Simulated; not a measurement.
**EuF2: convergence with xc grid**

The system is EuF2.

```
Eu F
1.0
     0.00000    2.89800    2.89800
     2.89800    0.00000    2.89800
     2.89800    2.89800    0.00000
Eu F
1 2
Direct
  0.00000 0.00000 0.00000
  0.75000 0.75000 0.75000
  0.25000 0.25000 0.25000
```

| Property | Result |
| --- | --- |
| Program | unnamed code |
| Task | convergence study |
| Functional | r2SCAN |
| Potentials or basis | built-in PAW earlier set |
| Cutoff | 1300 eV |
| Density cutoff | 6500 eV |
| k mesh | 7 × 7 × 7 |
| Occupations | methfessel-paxton, width 0.1 eV |
| Spin | collinear spin, ferromagnetic start |
| Starting moments | [7.0, 0.0, 0.0] μB |

These are the settings of the first run; the series varies xc grid, with any setting tied to it.

Hardware: 2 threads of Arm Neoverse V2, on a shared host.

| xc grid | energy less the tightest run, at zero smearing (meV/atom) | SCF cycles | CPU time (s) | peak memory (GiB) |
| --- | --- | --- | --- | --- |
| 1 | 0.05 | 15 | 34 | 0.9 |
| 2 | 0.00 | 15 | 33 | 0.95 |
| 3 | 0.00 | 15 | 35 | 1.1 |
| 4 | 0.00 | 15 | 38 | 1.5 |
| 5 | 0.00 | 15 | 41 | 2 |

Against the tightest run, the energy stays within 1 meV/atom from 1 on. The tightest run that finished is the yardstick and may itself not be fully converged.

Caveat, for the tightest run too: the magnetic or orbital state may not be the lowest; a cell with one magnetic atom can't hold antiferromagnetic order, which such compounds often take. The state reached can hang on the start; a lower one may exist.
